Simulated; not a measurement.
# CaF₂: trigonal deformation path

Theory: DFT PBE, scalar-relativistic, plane waves, PAW. The runs took a 420 eV cutoff, a Γ-centred 8×8×8 mesh and Gaussian smearing (0.05 eV). No spin polarisation. Energies are free energies at this smearing, counted from the undisturbed cell; pressure is positive in compression.

Zero of the scan (as given, not relaxed at this level; it stands at 2.2 GPa):

```
Ca F
1.0
     0.00000    2.73125    2.73125
     2.73125    0.00000    2.73125
     2.73125    2.73125    0.00000
Ca F
1 2
Direct
  0.00000 0.00000 0.00000
  0.25000 0.25000 0.25000
  0.75000 0.75000 0.75000
```

At fixed volume and fractional coordinates, lengths along (0.577, 0.577, 0.577) are scaled against those across it; ρ is that ratio over its starting value.

```tsv
ρ	ΔE (meV/atom)	pressure (GPa)	gap on the mesh (eV)
0.500	4556.4	123.9	2.06
0.600	1727.9	58.3	5.45
0.710	537.9	22.9	6.95
0.850	80.9	5.9	7.30
0.930	13.3	2.8	7.30
1.000	0.0	2.2	7.30
1.080	11.0	2.8	7.31
1.200	51.0	5.1	7.39
1.410	146.5	10.1	7.56
1.700	313.8	15.8	7.99
2.000	537.5	19.2	7.40
```

Time and hardware: 11 of the runs behind this (PBE single point; inputs of 3 atoms) took 1.6 to 2.9 s of wall time each (median 2.6 s), on one thread of Arm Neoverse V1. The hosts were shared with other jobs. The program was a development build.
